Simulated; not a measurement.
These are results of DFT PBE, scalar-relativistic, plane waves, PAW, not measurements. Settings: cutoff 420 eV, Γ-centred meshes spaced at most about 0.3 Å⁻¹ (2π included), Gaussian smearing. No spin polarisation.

These are static total energies at zero pressure.

Two relaxed structures of InSe:

A.

Space group C2/m (No. 12). a = 11.497 Å, b = 4.127 Å, c = 5.680 Å, α = 90.00°, β = 108.28°, γ = 90.00°
```json
{"atom": "In", "site": "4i", "symmetry": "m", "x": "0.3879", "y": "0.5000", "z": "0.0533"}
{"atom": "Se", "site": "4i", "symmetry": "m", "x": "0.1662", "y": "0.5000", "z": "0.6941"}
```

B.

Space group P6_3/mmc (No. 194). a = 4.086 Å, b = 4.086 Å, c = 18.710 Å, α = 90.00°, β = 90.00°, γ = 120.00°
```json
{"atom": "In", "site": "4f", "symmetry": "3m.", "x": "0.3333", "y": "0.6667", "z": "0.1745"}
{"atom": "Se", "site": "4f", "symmetry": "3m.", "x": "0.3333", "y": "0.6667", "z": "0.6065"}
```

**Question.** Which would you expect to be lower, and how large is the difference?

**Answer.** B is lower, by 35 meV/atom. A has space group C2/m (No. 12), 32.0 Å³/atom and a gap of 1.07 eV on its mesh; B has space group P6_3/mmc (No. 194), 33.8 Å³/atom and a gap of 0.80 eV. In A, In has 3 Se at 2.70–2.72 Å and 1 In at 2.83 Å; around Se lie 3 In at 2.70–2.72 Å. In B, around In lie 3 Se at 2.68 Å and 1 In at 2.82 Å; Se is surrounded by 3 In at 2.68 Å. Origin: A and B, each reached from a cell as deposited in COD.

No dispersion correction is applied, so the spacing and binding between layers, chains or molecules are poorly described (C2/m, P6_3/mmc), and this can change margins and order among such cells. Kohn–Sham gaps at this level usually fall short of measured ones.
